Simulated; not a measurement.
**Sr-87 NMR of the central transition in SrZrO3**

Cell: a Materials Project structure (computed, not necessarily an observed phase), atoms as given.

Space group Cmcm (No. 63); a = 8.1781, b = 8.2686, c = 8.2527 Å.

| site | Wyckoff | site symmetry | x | y | z |
| --- | --- | --- | --- | --- | --- |
| Sr1 | 4c | m2m | 0.5000 | 0.5119 | 0.7500 |
| Sr3 | 4c | m2m | 0.5000 | 0.0065 | 0.7500 |
| Zr | 8d | -1 | 0.2500 | 0.7500 | 0.0000 |
| O9 | 8g | ..m | 0.7049 | 0.7457 | 0.7500 |
| O13 | 8f | m.. | 0.5000 | 0.2889 | 0.5431 |
| O17 | 8e | 2.. | 0.2918 | 0.0000 | 0.0000 |

One atom of each set is listed; the run and its k-mesh use a cell of 20 atoms with edges of 5.81, 5.81, 8.25 Å.

Level of theory: DFT, r2SCAN, plane waves and PAW, scalar-relativistic, 500 eV cutoff, Γ-centred 4×4×3 k-points, Fermi–Dirac smearing 0.02 eV.

Sr-87 has I = 9/2 and Q = 305.0 mb (Pyykkö 2018); at 14.1 T its Larmor frequency is ν₀ = 26.1 MHz. Only the quadrupole interaction is simulated: positions count from each site's isotropic chemical shift, and shift anisotropy, dipolar and J coupling are left out.

Q: Give C_Q, η, the quadrupolar product P_Q = |C_Q|(1 + η²/3)^½, the second-order isotropic shift and the breadth of the pattern (static powder) for each Sr site.

A: 

| site | first shell | C_Q (MHz) | η | P_Q (MHz) | δ_QIS (ppm) | breadth (kHz) |
| --- | --- | --- | --- | --- | --- | --- |
| Sr1 | 4 O at 2.51–2.56 Å; also 8 O at 2.93–3.27 Å | -65.4 | 0.67 | 70.1 | -10020 | 1904 |
| Sr3 | 12 O at 2.68–3.44 Å | 24.3 | 0.96 | 27.8 | -1573 | 308 |

δ_QIS = −(ν_Q²/30ν₀²)[I(I+1) − 3/4](1 + η²/3) × 10⁶ ppm with ν_Q = 3|C_Q|/[2I(2I−1)]; it falls as 1/B₀² in ppm, and the breadth as 1/B₀ in kHz.

Without spin–orbit coupling (the program notes it for Sr) the gradients can shift by some per cent, and by up to a factor of two, as the program warns.

Run time: the run behind this (20 atoms in its input) took 35 s of wall time on one thread of Intel Xeon 6975P-C (Granite Rapids). The command was `dft run input.yaml --threads 1 --pin off --max-ram 2560MiB --backend cpu --events-out ev --progress --plain --runs-dir out`. The host was shared, so the time is rough. The program was a development build.
